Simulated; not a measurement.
## Mg$_{3}$NF$_{3}$, a database entry at a rescaled volume

```yaml
crystal:
  lattice:
    - [4.27637, 0.00000, 0.00000]
    - [0.00000, 4.27637, 0.00000]
    - [0.00000, 0.00000, 4.27637]
  atoms:
    - { symbol: Mg, position: [0.00000, 0.50000, 0.50000] }
    - { symbol: Mg, position: [0.50000, 0.00000, 0.50000] }
    - { symbol: Mg, position: [0.50000, 0.50000, 0.00000] }
    - { symbol: N, position: [0.50000, 0.50000, 0.50000] }
    - { symbol: F, position: [0.50000, 0.00000, 0.00000] }
    - { symbol: F, position: [0.00000, 0.50000, 0.00000] }
    - { symbol: F, position: [0.00000, 0.00000, 0.50000] }
```

The numbers come from plane-wave PAW DFT: revPBE, no spin polarisation, 420 eV, 6×6×6 Γ-centred k points, cold occupations (width 0.1587 eV). Nothing was relaxed.

(1) What do density and ELF say about some of the short contacts?

(2) Is it stable against the elements?

(3) Which element gives electrons and which takes them?

(4) Which orbitals make up the band edges?

(5) What is the band gap?

Origin: a database entry at a rescaled volume. Caveats: wide smearing; forces of this functional can be a tenth off on these datasets.

## Answers

(1) Mg–N at 2.14 Å: least valence density 0.30 e/Å³ and ELF 0.12 there, a closed-shell (ionic or weak) contact. Mg–F at 2.14 Å: least valence density 0.19 e/Å³ and ELF 0.02 there, a closed-shell (ionic or weak) contact. These are pseudo-fields; inside the PAW spheres they differ from the all-electron ones.

(2) -2.41 eV an atom against the elements' usual phases (free molecules for gases, crystals otherwise, with no correction for O₂ or N₂), so it is bound against them; other compounds may still compete. Relaxing would lower it.

(3) Bader charges in e: Mg +1.73, N -2.37, F -0.94. In the mean Mg gives up most and N takes most.

(4) Within 0.7 eV of the edges, the states project mainly on N p (85 %) below the gap and on Mg s (62 %) and N s (17 %) above it.

(5) The gap is 3.68 eV, direct at the points sampled. A semilocal functional usually gives too small a gap.

Cost: the run behind this (7 atoms in its input) took 15 s of wall time on 2 threads (processor not recorded). The program was a development build.
